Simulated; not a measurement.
A 2-atom cell of CsCl (Fm-3m) from a materials database (r2SCAN geometry), in the program:

```xyz
2
Lattice="0.0000 3.5021 3.5021 3.5021 0.0000 3.5021 3.5021 3.5021 0.0000" Properties=species:S:1:pos:R:3 pbc="T T T"
Cs    0.0000    0.0000    0.0000
Cl    3.5021    3.5021    3.5021
```

G0W0@PBE with 323 empty bands, a screening cutoff of 140 eV and a 4×4×4 mesh (PAW, contour deformation) gives 7.403 eV over the mesh points, from a PBE gap of 4.925 eV; it sums over 331 bands with 331 plane waves in the screening and a wave cutoff of 420 eV. G0W0 values are finite-basis, finite-mesh values. The values are computed, spin-unpolarised, and not measurements.

Problem. Estimate the gap with starting point r2SCAN, with them a wave cutoff of 500 eV.

Solution. 7.712 eV (+0.309 eV), from a Kohn-Sham gap of 5.486 eV.

Problem. Estimate the gap with potentials of the kind norm-conserving, with them a wave cutoff of 789 eV.

Solution. 7.404 eV (+0.001 eV), from a Kohn-Sham gap of 4.924 eV.

Problem. Estimate the gap with empty bands 139, screening cutoff 80 eV.

Solution. 7.223 eV (-0.180 eV), from a Kohn-Sham gap of 4.925 eV.

Spin-orbit coupling is left out.

Cost: 4 timed runs behind this (inputs of 2 atoms) took 11 to 81 s of wall time each, on 4 threads of Arm Neoverse N1. Launch command: `dft run input.yaml --threads 4 --pin off --max-ram 5529MiB --backend cpu --events-out ev --progress --plain --runs-dir out`. The hosts were shared, and the program was a development build.
